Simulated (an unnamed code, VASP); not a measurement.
## One calculation of TiSe, two programs

```
Se Ti
1.0
     4.26031    0.00000    0.00000
     0.00000    4.26031    0.00000
     0.00000    0.00000    6.10179
Se Ti
2 2
Direct
  0.00000 0.50000 0.76056
  0.50000 0.00000 0.23944
  0.00000 0.00000 0.00000
  0.50000 0.50000 0.00000
```

Change from the starting cell: volume scaled by 1.06.

Alike in both runs: task single point; functional PBE; k mesh 7 × 7 × 5; occupations fermi-dirac, width 0.05 eV; no spin polarisation.

```csv
,VASP,unnamed code
version,VASP 6.6.1,unnamed code
potentials or method,"VASP PAW PBE potentials, release 64 (Se, Ti_sv)",unnamed-code PAW
plane-wave cutoff (eV),520,420
valence electrons in the cell,36,56
```

|  | VASP | unnamed code | unnamed code less VASP |
| --- | --- | --- | --- |
| gap on the k mesh at the Fermi level (eV) | none | none | - |
| pressure (GPa) | -3.5 | -3.6 | -0.08 |
| largest component of the traceless stress (GPa) | 0.98 | 0.99 | +0.014 |
| rms of the force components (eV/Å) | 0.241 | 0.248 | +0.0068 |

Atom by atom the forces differ by 0.007 eV/Å (rms over components). A gap of «none» marks a metal or a gap that the smearing closes. The functional is the same, so the differences come from potentials, cutoffs and numerics. The two sets of potentials don't hold the same shells in valence.

Caveats: this functional lacks dispersion, which binds the layers, so the pressure and a relaxed spacing across them are unreliable.

Run times:

- unnamed code: 6.8 s of wall time on 2 threads of an Intel Xeon at 2.5 GHz (Skylake/Cascade Lake), started by `dft run input.yaml --threads 2 --pin off --max-ram 5120MiB --backend cpu --events-out ev --progress --plain --runs-dir out`.

Each run was timed once on a shared host, so it is rough. A time includes anything else that the run computed. The unnamed code was a development build. These times show the scale of the cost.
